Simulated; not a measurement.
# Ag (R-3m): notebook

One crystal, Ag, is run at these levels: PBEsol; tasks: relaxation of cell and atoms.

All numbers are computed with an electronic-structure code; they aren't measurements. Logs are shortened: lines on timing, memory, paths and dates and some standing lists are left out, and cuts for length are marked.

## 1. Starting point

The structure is trigonal, space group R-3m (No. 166). Conventional cell: a = 2.946 Å, b = 2.946 Å, c = 21.614 Å, α = 90.00°, β = 90.00°, γ = 120.00°. Ag (site symmetry 3m) has 12 Ag at 2.94 to 2.95 Å as nearest neighbours. Ag (site symmetry -3m) is surrounded by 12 Ag at 2.94 to 2.95 Å.

This isn't the form of Ag at room conditions, which is fcc.

## 2. Relaxation of cell and atoms, PBEsol, target pressure 10 GPa, at which the enthalpy is minimised

input.yaml

```yaml
crystal:
  lattice:
    - [1.4730471633, 0.8504641763, 7.20465]
    - [-1.4730471633, 0.8504641763, 7.20465]
    - [0.0, -1.7009283525, 7.20465]
  atoms:
    - { symbol: Ag, position: [0.222281, 0.222281, 0.222281] }
    - { symbol: Ag, position: [0.777719, 0.777719, 0.777719] }
    - { symbol: Ag, position: [0.0, 0.0, 0.0] }
hamiltonian:
  xc: pbesol
  pseudopotentials: { kind: paw }
kpoints:
  mp_grid: { grid: [10, 10, 10] }
scf:
  occupations: { method: fermi_dirac, width: 0.05 }
output:
  forces: true
  stress: true
  eigenvalues: true
relax:
  f_tol: 0.01
  max_steps: 40
  cell: { stress_tol: 0.05, p_target: 10.0 }
```

Potentials or basis: built-in PAW.

Run with:

```
$ dft run input.yaml --threads 2 --pin off --max-ram 5632MiB --backend cpu --events-out ev --progress --plain --runs-dir out
```

The program printed:

```text
Warning: RAYON_NUM_THREADS=2 ignored (pool sized by the plan → 2); use --threads N
basis.fft_grid_basis auto: the FFT boxes are laid along the combinations [[1, 0, -1], [0, 1, -1], [0, 0, 1]] of the cell's own vectors, 2.946, 2.946 and 7.403 Å long. The dense box has 20×20×50 points. Along the cell's own vectors, as sized, it would have 50×50×50, 6.25 times as many. Of the 12 symmetry operations that the crystal satisfies within crystal.symmetry.tolerance (time reversal apart; of a slab, those that keep its plane) the dense box along the cell's own vectors carries 12, and the one as laid loses 8 of those. basis.fft_grid_basis: typed keeps the cell's own vectors: state it where this run's energies or levels are differenced outside the engine with another run's, or held beside a run that keeps those vectors.
Engine: dft, aarch64-unknown-linux-gnu
Pseudopotentials: kind: paw
Pseudopotential: Ag, paw, valence charge 19, recommended cutoff 420 eV (normal), Ag.paw
Functional definition: PBEsol
  exchange = pbesol_x
  correlation = pbesol_c
Crystal: 3 atoms, lattice volume = 54.155 Å³
Basis set: ecut = 420 eV, 1057 PW (Γ), FFT grids on a1−a3, a2−a3, a3, exchange–correlation on 40×40×100 points (8 copies of the dense FFT grid, shifted against one another)
Bands: 35, of which v1, the nominal top of the filled ones, is band 29 counted from 1 (28 counted from 0)
Symmetry: 12 space group operations
Space group: R-3m (ITA 166), of the structure as read, at distance tolerance 3.8e-5 Å
k-points: 116 of 1000
Non-local potential: Ag, projectors of the file, l = 0: 3, l = 1: 2, l = 2: 2, l = 3: 1
PAW form: soft (Blöchl's): semilocal exchange-correlation on the pseudo side does not see the compensation charge
PAW frozen core: Ag, regenerated for the run's functional, and the local potential with it (the file was generated under x = pbe(κ = 0.804, μ = 0.2195149727645171), c = pbe(β = 0.06672455060314922))
PAW one-centre angular grid: Ag, 590 points (default); XC on 64 Gauss nodes
Initial density: superposition of atomic densities (neutral atoms: chi_scale 0, normalization atom), corrected by the library's trained network
Initial wavefunctions: pseudopotential atomic-orbital guess
Functional: x = pbesol(κ = 0.804, μ = 0.12345679012345678), c = pbesol(β = 0.046)
SCF iter   1: F=—  HF=-22566.622232 eV  |F-HF|=—  |Δ(HF+E_count)|=         —  Δρ=9.40e-3  dr2=4.56e-2  ethr=1.77e-3  ⟨swp⟩=5.7  Hψ=14027  notcnv=0  defer=41
preconditioner: auto → Kerker (q_TF=auto, 2.752 Å⁻¹)  [metal: Δε(μ)=0.041 eV  Ē_g=11.082 eV  σ=0.050 eV  W_gap=0.19  n_scr=24 (ndim 8)  ℏωp=29.0 eV  f_vac=0.000  D(μ)=1.08/eV (n_scr^D=4)]
SCF iter   2: F=—  HF=-22566.610800 eV  |F-HF|=—  |Δ(HF+E_count)|=   1.14e-2  Δρ=2.44e-3  dr2=3.17e-3  ethr=7.99e-5  ⟨swp⟩=2.5  Hψ=7221  notcnv=0  defer=170
SCF iter   3: F=—  HF=-22566.610005 eV  |F-HF|=—  |Δ(HF+E_count)|=   7.95e-4  Δρ=1.02e-3  dr2=4.08e-4  ethr=5.56e-6  ⟨swp⟩=2.3  Hψ=5183  notcnv=0  defer=170
SCF iter   4: F=—  HF=-22566.609955 eV  |F-HF|=—  |Δ(HF+E_count)|=   5.03e-5  Δρ=1.63e-4  dr2=1.95e-5  ethr=7.16e-7  ⟨swp⟩=2.6  Hψ=7483  notcnv=0  defer=170
SCF iter   5: F=—  HF=-22566.609951 eV  |F-HF|=—  |Δ(HF+E_count)|=   3.35e-6  Δρ=5.86e-5  dr2=4.78e-6  ethr=3.41e-8  ⟨swp⟩=2.6  Hψ=6837  notcnv=0  defer=170
SCF iter   6: F=—  HF=-22566.609951 eV  |F-HF|=—  |Δ(HF+E_count)|=   6.11e-7  Δρ=2.73e-5  dr2=5.72e-7  ethr=8.38e-9  ⟨swp⟩=2.3  Hψ=6446  notcnv=0  defer=170
SCF iter   7: F=-22566.609951 eV  HF=-22566.609951 eV  |F-HF|=3.40e-8  |Δ(HF+E_count)|=   1.21e-7  Δρ=7.42e-6  dr2=5.14e-8  ethr=1.75e-10  ⟨swp⟩=7.7  Hψ=15338  notcnv=0
[... 52 lines left out ...]
Harris-Foulkes:  -22566.610587 eV  (|F-HF|=1.46e-11)
Internal energy: -22566.601224 eV  (E = F + TS)
E sigma→0 (E₀):  -22566.605905 eV
Entropy (-TS):   -0.009363 eV (-3.121 meV/atom)
Fermi energy:    19.251773 eV
--- Per-component energies (eV) ---
  E_band       = -602.707900
  E_kinetic    = 1586.116018
  E_local      = -6156.661545  (includes V_loc(G=0)·N_el)
  E_nonlocal   = 246.598623
  E_hartree    = 2830.011179
  E_xc         = -553.586157
  E_vxc        = -706.525539  (∫ρ·V_xc dr)
  E_paw        = -11502.895463  (= ΣΔE_a)
  E_vpaw       = -1232.258655  (= ΣTr[D̂ρ^β])
  E_aug_tail   = 0.000827  (compensation charges beyond the density's cutoff)
  E_ewald      = -9017.152923
  E_core_change = 0.968217  (= ΣΔE_core)
  E_smearing   = -0.009363  (= −TS)
  E_closure    = -0.000000  (closes the sum)
  Σ components = -22566.610587   (vs F -22566.610587, Δ=0.00e0)
--- Forces (eV/Å), atoms counted from 1 ---
  atom   1  Ag    -0.00000000    -0.00000000    -0.00005020
  atom   2  Ag     0.00000000     0.00000000     0.00005020
  atom   3  Ag     0.00000000     0.00000000    -0.00000000
  max |Σ_I F_I| component: 4.63e-18 eV/Å
--- Stress (GPa, compression-positive) ---
        9.982514      -0.000000      -0.000000
       -0.000000       9.982514       0.000000
       -0.000000       0.000000       9.991536
  P = ⅓ Tr σ = 9.9855 GPa (99.855 kbar)
--- Band table (eV; the first three rows and the last of 116) ---
  k-point 0: bands = ["-72.7782", "-72.7487", "-72.7389", "-36.3431", "-36.3218", "-36.1875", "-36.1875", "-36.1644", "-36.1644", "-36.1499", "-36.1421", "-36.1421", "10.7853", "12.4666", "12.4823", "14.1871", "14.1871", "14.2546", "14.3541", "14.3541", "14.4808", "14.4808", "15.1633", "15.1633", "15.6880", "15.6924", "15.9574", "15.9574", "16.1085", "16.1085", "28.0214", "28.0630", "34.8050", "35.2829", "36.4849"]
  k-point 1: bands = ["-72.7762", "-72.7472", "-72.7376", "-36.3422", "-36.3177", "-36.2020", "-36.1921", "-36.1783", "-36.1691", "-36.1597", "-36.1528", "-36.1453", "11.0837", "12.6835", "12.6968", "14.0529", "14.0911", "14.3039", "14.3271", "14.4514", "14.5152", "14.5997", "14.8594", "15.0557", "15.0977", "15.1909", "15.9830", "16.1123", "16.7085", "17.1173", "27.8018", "28.6516", "34.4983", "34.8192", "36.1300"]
  k-point 2: bands = ["-72.7710", "-72.7430", "-72.7341", "-36.3385", "-36.3145", "-36.2389", "-36.2098", "-36.2042", "-36.2034", "-36.1814", "-36.1621", "-36.1537", "11.8658", "13.0645", "13.1224", "13.5904", "13.8301", "14.0053", "14.3159", "14.5395", "14.6713", "14.8127", "14.8599", "14.9551", "15.1246", "15.1985", "16.0208", "16.1303", "17.4921", "18.5306", "27.9509", "29.5973", "31.2976", "32.6628", "35.1395"]
  k-point 115: bands = ["-72.7769", "-72.7527", "-72.7363", "-36.3928", "-36.2190", "-36.2031", "-36.1900", "-36.1900", "-36.1576", "-36.1576", "-36.1464", "-36.1464", "11.6488", "11.6703", "12.3332", "14.1113", "14.1134", "14.1997", "14.1997", "14.3345", "14.3345", "14.4601", "14.4601", "15.3872", "15.3872", "15.5724", "15.5724", "16.2984", "16.2984", "18.6661", "23.5575", "33.8492", "34.2585", "35.2619", "36.1785"]
--- Relaxed structure (4 steps of the walk, 4 accepted, 1 SCFs on fresh bases) ---
  F+E_penalty+E_count = -22566.61058660 eV   max|allowed force component| = 5.020e-5 eV/Å   (the final SCF, on the basis selected at the relaxed cell)
  cell:  # Å, volume = 46.7337 Å³
    - [1.4055059438332789, 0.8114692350355612, 6.829262621168616]
    - [-1.4055059438332789, 0.8114692350355612, 6.829262621168616]
    - [1.956964505083304e-34, -1.622938470023728, 6.829262621174248]
  atoms:
    - { symbol: Ag, position: [0.22233975403626072, 0.22233975403626072, 0.22233975403626074] }
    - { symbol: Ag, position: [0.7776602459637394, 0.7776602459637394, 0.7776602459637393] }
    - { symbol: Ag, position: [-6.688286484525312e-21, -6.688286484525225e-21, -6.688286484876469e-21] }
```

Run time: 21 s. Hardware: 2 threads of Arm Neoverse V2, shared host; peak memory 0.44 GiB.

Results:

```
Free energy                                            : -22566.6106 eV
Relaxed volume                                         : 15.58 Å³/atom
Relaxed cell                                           : a = 7.019 Å, b = 7.019 Å, c = 7.019 Å, α = 23.10°, β = 23.10°, γ = 23.10°
Space group after relaxing (to 0.05 Å)                 : R-3m (No. 166)
Energy change on relaxing (the enthalpy is what falls) : -0.2 meV/atom
Ionic steps                                            : 5
Pressure after relaxing                                : 10.0 GPa
Band gap on the k mesh                                 : none (metal or under the smearing width)
```

The path:
```
step  energy change (eV)  largest force (eV/Å)  volume (Å³)
   1              0.0000                0.0027        54.15
   2             -0.0046                0.0152        46.76
   3             -0.0018                0.0007        46.71
   4             -0.0031                0.0001        46.73
   5             -0.0006                0.0001        46.73
```

Final structure:
```xyz
3
Lattice="1.4055 0.8115 6.8293 -1.4055 0.8115 6.8293 0.0000 -1.6229 6.8293" Properties=species:S:1:pos:R:3 pbc="T T T"
Ag    0.0000    0.0000    4.5552
Ag    0.0000    0.0000   15.9325
Ag    0.0000    0.0000    0.0000
```

Levels at points of the mesh, in eV from the Fermi level:
```csv
k point,band 27,band 28,band 29,band 30,band 31,band 32
"(0.00, 0.00, 0.00)",-3.29,-3.29,-3.14,-3.14,8.77,8.81
"(0.00, 0.00, -0.50)",-2.74,-0.19,1.20,1.48,5.53,5.64
"(0.00, -0.50, -0.50)",-2.69,0.03,0.57,1.75,4.69,6.51
"(-0.50, -0.50, -0.50)",-3.68,-2.95,-2.95,-0.59,4.31,14.60
```

Caveat: the plane-wave basis is chosen anew once the cell has moved, so the energies of steps on either side of that aren't comparable; the PAW data sets come from PBE, with cores solved anew for the run's functional, which leaves a small shift of forces and pressure.

## 3. Relaxation of cell and atoms, PBEsol, target pressure 20 GPa, at which the enthalpy is minimised

Changes to input.yaml since step 2:

```diff
@@ -20,2 +20,6 @@
   eigenvalues: true
+  write_density: true
+  write_potential: true
+  elf: true
+  volumetric_format: npy
 relax:
@@ -23,2 +27,2 @@
   max_steps: 40
-  cell: { stress_tol: 0.05, p_target: 10.0 }
+  cell: { stress_tol: 0.05, p_target: 20.0 }
```

Potentials or basis: built-in PAW.

Run with:

```
$ dft run input.yaml --threads 2 --pin off --max-ram 5632MiB --backend cpu --events-out ev --progress --plain --runs-dir out
```

The program printed:

```text
Warning: RAYON_NUM_THREADS=2 ignored (pool sized by the plan → 2); use --threads N
basis.fft_grid_basis auto: the FFT boxes are laid along the combinations [[1, -1, 0], [0, 1, 0], [0, -1, 1]] of the cell's own vectors, 2.946, 7.403 and 2.946 Å long. The dense box has 20×50×20 points. Along the cell's own vectors, as sized, it would have 50×50×50, 6.25 times as many. Of the 12 symmetry operations that the crystal satisfies within crystal.symmetry.tolerance (time reversal apart; of a slab, those that keep its plane) the dense box along the cell's own vectors carries 12, and the one as laid loses 8 of those. basis.fft_grid_basis: typed keeps the cell's own vectors: state it where this run's energies or levels are differenced outside the engine with another run's, or held beside a run that keeps those vectors. Those combinations have planes normal to reciprocal vector 3, as the cell's own vectors have. Each planar average written beside output.write_density, output.write_potential has a row for each plane of the box: 20. The volumetric files lie along those combinations, not along the cell's own vectors: a cube or XSF file states them, and fields.json those of NumPy files.
[... 6 set-up lines as earlier in the session ...]
Crystal: 3 atoms, lattice volume = 54.155 Å³
[... 124 lines left out ...]
  k-point 1: bands = ["-71.6098", "-71.5779", "-71.5668", "-35.1932", "-35.1659", "-35.0208", "-35.0086", "-34.9973", "-34.9862", "-34.9746", "-34.9645", "-34.9569", "12.0039", "13.6513", "13.6658", "15.1287", "15.1703", "15.4013", "15.4323", "15.5630", "15.6341", "15.7287", "15.9884", "16.2056", "16.2747", "16.3540", "17.2396", "17.3843", "17.9766", "18.4024", "29.4955", "30.3593", "36.0483", "36.3565", "37.7191"]
  k-point 2: bands = ["-71.6029", "-71.5728", "-71.5622", "-35.1890", "-35.1614", "-35.0668", "-35.0347", "-35.0284", "-35.0234", "-35.0011", "-34.9756", "-34.9670", "12.8170", "14.0560", "14.1185", "14.6176", "14.8783", "15.0723", "15.4118", "15.6645", "15.7914", "15.9502", "16.0102", "16.1133", "16.2974", "16.3829", "17.2815", "17.4037", "18.7976", "19.8845", "29.6330", "31.3061", "33.0426", "34.3899", "36.9757"]
  k-point 115: bands = ["-71.6102", "-71.5861", "-71.5646", "-35.2557", "-35.0434", "-35.0270", "-35.0067", "-35.0067", "-34.9710", "-34.9710", "-34.9589", "-34.9589", "12.5915", "12.6123", "13.2715", "15.1891", "15.1941", "15.2918", "15.2918", "15.4411", "15.4411", "15.5758", "15.5758", "16.5898", "16.5898", "16.7942", "16.7942", "17.5857", "17.5857", "19.8406", "25.2130", "35.3305", "35.8879", "36.7700", "37.8058"]
--- Relaxed structure (6 steps of the walk, 6 accepted, 1 SCFs on fresh bases) ---
  F+E_penalty+E_count = -22566.39479983 eV   max|allowed force component| = 7.110e-6 eV/Å   (the final SCF, on the basis selected at the relaxed cell)
  cell:  # Å, volume = 44.3869 Å³
    - [1.3813982570536667, 0.7975506555835481, 6.7146914855543685]
    - [-1.3813982570536667, 0.7975506555835481, 6.7146914855543685]
    - [1.2661268257065433e-33, -1.5951013111204966, 6.7146914855599045]
  atoms:
    - { symbol: Ag, position: [0.22235653106651648, 0.22235653106651648, 0.2223565310665165] }
    - { symbol: Ag, position: [0.7776434689334834, 0.7776434689334834, 0.7776434689334834] }
    - { symbol: Ag, position: [6.165764102975543e-21, 6.1657641029755786e-21, 6.165764103137484e-21] }
```

Run time: 32 s. Hardware: 2 threads of Arm Neoverse V2, shared host; peak memory 0.45 GiB.

Results:

- Free energy: -22566.3948 eV
- Relaxed volume: 14.80 Å³/atom
- Relaxed cell: a = 6.902 Å, b = 6.902 Å, c = 6.902 Å, α = 23.09°, β = 23.09°, γ = 23.09°
- Space group after relaxing (to 0.05 Å): R-3m (No. 166)
- Energy change on relaxing (the enthalpy is what falls): +71.7 meV/atom
- Ionic steps: 7
- Pressure after relaxing: 20.0 GPa
- Band gap on the k mesh: none (metal or under the smearing width)

The path:
```csv
step,energy change (eV),largest force (eV/Å),volume (Å³)
1,0.0000,0.0027,54.15
2,-0.0009,0.0148,46.71
3,0.3668,0.0035,43.30
4,0.2104,0.0029,44.40
5,0.2119,0.0001,44.39
6,0.2119,0.0000,44.39
7,0.2152,0.0000,44.39
```

Final structure:
```
Ag
1.0
     1.38140    0.79755    6.71469
    -1.38140    0.79755    6.71469
     0.00000   -1.59510    6.71469
Ag
3
Cartesian
  0.0000 0.0000 4.4792
  0.0000 0.0000 15.6649
  0.0000 0.0000 0.0000
```

Levels at points of the mesh, in eV from the Fermi level:
```csv
k point,band 26,band 27,band 28,band 29,band 30,band 31,band 32,band 33
"(0.00, 0.00, 0.00)",-3.76,-3.38,-3.38,-3.21,-3.21,9.13,9.18,15.62
"(0.00, 0.00, -0.50)",-2.77,-2.77,-0.27,1.19,1.56,5.82,5.95,7.24
"(0.00, -0.50, -0.50)",-2.76,-2.71,-0.09,0.57,1.84,5.02,6.78,9.33
"(-0.50, -0.50, -0.50)",-3.79,-3.79,-3.00,-3.00,-0.75,4.62,14.74,15.30
```

Caveat: the volume moved by over 15 %; the plane-wave basis is chosen anew once the cell has moved, so the energies of steps on either side of that aren't comparable; the PAW data sets come from PBE, with cores solved anew for the run's functional, which leaves a small shift of forces and pressure.

## 4. Relaxation of cell and atoms, PBEsol, target pressure 30 GPa, at which the enthalpy is minimised

Changes to input.yaml since step 3:

```diff
@@ -20,6 +20,2 @@
   eigenvalues: true
-  write_density: true
-  write_potential: true
-  elf: true
-  volumetric_format: npy
 relax:
@@ -27,2 +23,2 @@
   max_steps: 40
-  cell: { stress_tol: 0.05, p_target: 20.0 }
+  cell: { stress_tol: 0.05, p_target: 30.0 }
```

Run with:

```
$ dft run input.yaml --threads 2 --pin off --max-ram 5632MiB --backend cpu --events-out ev --progress --plain --runs-dir out
```

Wall time 33 s (2 threads of Arm Neoverse V2, shared host); peak memory 0.44 GiB.

It converged, with:

```
Free energy                                            : -22566.1200 eV
Relaxed volume                                         : 14.20 Å³/atom
Relaxed cell                                           : a = 6.811 Å, b = 6.811 Å, c = 6.811 Å, α = 23.08°, β = 23.08°, γ = 23.08°
Space group after relaxing (to 0.05 Å)                 : R-3m (No. 166)
Energy change on relaxing (the enthalpy is what falls) : +163.3 meV/atom
Ionic steps                                            : 8
Pressure after relaxing                                : 30.0 GPa
Band gap on the k mesh                                 : none (metal or under the smearing width)
```

The path:
```
step  energy change (eV)  largest force (eV/Å)  volume (Å³)
   1              0.0000                0.0027        54.15
   2              0.0006                0.0146        46.68
   3              1.0177                0.0004        40.36
   4              0.4134                0.0058        43.02
   5              0.4864                0.0058        42.61
   6              0.4862                0.0001        42.61
   7              0.4862                0.0001        42.61
   8              0.4900                0.0001        42.61
```

Final structure:
```xyz
3
Lattice="1.3624 0.7866 6.6268 -1.3624 0.7866 6.6268 0.0000 -1.5732 6.6268" Properties=species:S:1:pos:R:3 pbc="T T T"
Ag    0.0000    0.0000    4.4206
Ag    0.0000    0.0000   15.4597
Ag    0.0000    0.0000    0.0000
```

Levels at points of the mesh, in eV from the Fermi level:
| k point | band 25 | band 26 | band 27 | band 28 | band 29 | band 30 | band 31 | band 32 | band 33 | band 34 |
| --- | --- | --- | --- | --- | --- | --- | --- | --- | --- | --- |
| (0.00, 0.00, 0.00) | -3.95 | -3.95 | -3.46 | -3.46 | -3.27 | -3.27 | 9.41 | 9.47 | 15.64 | 16.16 |
| (0.00, 0.00, -0.50) | -2.81 | -2.80 | -2.80 | -0.35 | 1.17 | 1.62 | 6.05 | 6.21 | 7.49 | 12.42 |
| (0.00, -0.50, -0.50) | -2.82 | -2.79 | -2.74 | -0.20 | 0.58 | 1.92 | 5.28 | 6.99 | 9.52 | 9.97 |
| (-0.50, -0.50, -0.50) | -4.12 | -3.90 | -3.90 | -3.06 | -3.06 | -0.89 | 4.88 | 14.81 | 15.49 | 16.28 |

Caveat: the volume moved by over 15 %; the plane-wave basis is chosen anew once the cell has moved, so the energies of steps on either side of that aren't comparable; the PAW data sets come from PBE, with cores solved anew for the run's functional, which leaves a small shift of forces and pressure.

## 5. Overview

| cell | target pressure (GPa) | gap on the mesh (eV) | pressure (GPa) |
| --- | --- | --- | --- |
| relaxed to 10 GPa | 10 | none | 10.0 |
| relaxed to 20 GPa | 20 | none | 20.0 |
| relaxed to 30 GPa | 30 | none | 30.0 |

Alike in all rows: task relaxation of cell and atoms; level PBEsol; potentials or basis built-in PAW; no spin polarisation; k mesh 10 × 10 × 10; cutoff (eV) 420; smearing fermi-dirac 0.05 eV.

Caveats: the plane-wave basis is chosen anew once the cell has moved, so the energies of steps on either side of that aren't comparable; the PAW data sets come from PBE, with cores solved anew for the run's functional, which leaves a small shift of forces and pressure; the volume moved by over 15 % (some runs).

Absolute energies hang on the potentials; compare differences alone.
